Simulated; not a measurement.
## Molecular dynamics of LaThCN

Computed with an electronic-structure code (plane waves, PAW, 420 eV cutoff): PBEsol, scalar-relativistic, no spin polarisation, Γ-centred 2×2×4 mesh, 0.05 eV Gaussian smearing; PAW files: the program's generated set soft_2.

The chain of runs began from a structure of the Materials Project database, expanded in volume; all values here are this work's own. Such entries can be computed or ordered models and not known phases.

A 2×2×1 supercell of the relaxed crystal (16 atoms) starts from its ideal positions with Maxwell–Boltzmann velocities for 300 K; NVT with a Langevin thermostat, time step 3.0 fs.

```xyz
16
Lattice="3.763 2.172 12.169 -3.763 2.172 12.169 0.000 -2.172 6.085" Properties=species:S:1:pos:R:3 pbc="T T T"
C     0.000    0.000   13.739
La    0.000    0.000    0.103
N     0.000    0.000    4.308
Th    0.000    0.000    9.231
C    -1.881    1.086   19.824
La   -1.881    1.086    6.187
N    -1.881    1.086   10.393
Th   -1.881    1.086   15.315
C     1.881    1.086   19.824
La    1.881    1.086    6.187
N     1.881    1.086   10.393
Th    1.881    1.086   15.315
C     0.000    2.172   25.909
La    0.000    2.172   12.272
N     0.000    2.172   16.477
Th    0.000    2.172   21.400
```

**Question.** How do temperature, potential energy and pressure develop over the first steps?

**Answer.** Kinetic energy flows into the lattice: the temperature goes from 281 K to a minimum of 167 K at 21 fs and stands at 196 K after 60 fs, with the potential energy 22 meV/atom over the start. Starting from the bottom of their wells, the modes swing together and trade kinetic for potential energy, and the thermostat adds or takes energy besides: kinetic plus potential energy has changed by 11 meV/atom at the last step. On so few atoms its random kicks make the temperature jump from step to step. The run is far too short for thermal averages. The temperature counts 3N degrees of freedom, and the pressure holds the kinetic part.

```
t (fs)  T (K)  E_pot − E_pot(0) (meV/atom)  P (GPa)  rms shift (Å)
   0.0    281                          0.0    -0.01          0.000
   3.0    259                          0.6    -0.04          0.016
   6.0    236                          1.9    -0.06          0.031
   9.0    246                          3.9    -0.03          0.044
  12.0    228                          6.4     0.02          0.057
  15.0    229                          9.3     0.10          0.069
  18.0    181                         12.4     0.15          0.080
  21.0    167                         15.5     0.21          0.089
  24.0    204                         18.6     0.31          0.098
  27.0    211                         21.6     0.34          0.106
  30.0    180                         23.7     0.26          0.113
  33.0    184                         25.0     0.15          0.118
  36.0    175                         26.0     0.01          0.123
  39.0    198                         26.5    -0.13          0.126
  42.0    207                         26.4    -0.27          0.127
  45.0    191                         26.0    -0.37          0.127
  48.0    184                         25.4    -0.44          0.126
  51.0    197                         24.7    -0.47          0.125
  54.0    186                         24.0    -0.50          0.124
  57.0    178                         23.4    -0.51          0.123
  60.0    196                         22.3    -0.49          0.122
```

**Question.** At t = 48.0 fs the atoms stand as follows. Give the forces (eV/Å).
```xyz
16
Lattice="3.763 2.172 12.169 -3.763 2.172 12.169 0.000 -2.172 6.085" Properties=species:S:1:pos:R:3 pbc="T T T"
C     0.102    0.040   13.695
La   -0.101    0.051    0.110
N     0.142    0.002    4.510
Th   -0.003    0.018    9.285
C    -1.866    0.993   19.925
La   -1.873    1.143    6.196
N    -1.844    0.995   10.389
Th   -1.830    1.151   15.296
C     1.850    1.079   19.917
La    1.909    1.023    6.139
N     1.858    1.045   10.568
Th    1.849    1.069   15.294
C    -0.050    2.339   25.814
La    0.089    2.090   12.217
N     0.091    2.139   16.407
Th    0.014    2.177   21.387
```

**Answer.** 
```
atom     Fx     Fy     Fz
  C1  -0.20  -0.21   0.28
 La2   0.70   0.06  -0.01
  N3  -0.23   0.30  -0.56
 Th4   0.19  -0.71  -0.63
  C5   0.19   0.28   0.16
 La6  -0.05  -0.07   0.02
  N7  -0.14   0.10   0.17
 Th8  -0.70  -0.24  -0.29
  C9  -0.05   0.18   0.10
La10  -0.06   0.08   0.43
 N11   0.02   0.02  -0.41
Th12   0.81   0.19  -0.49
 C13   0.33  -0.65   0.45
La14  -0.55   0.53   0.53
 N15  -0.38   0.42   0.41
Th16   0.13  -0.28  -0.17
```

Run time: 85 s on 8 threads of Arm Neoverse V2, with other jobs on the host, peak memory 1.3 GiB.

Scalar-relativistic only: spin–orbit splittings of the heavy atoms' levels are missing. The k-mesh is coarse, so small energy differences aren't converged.
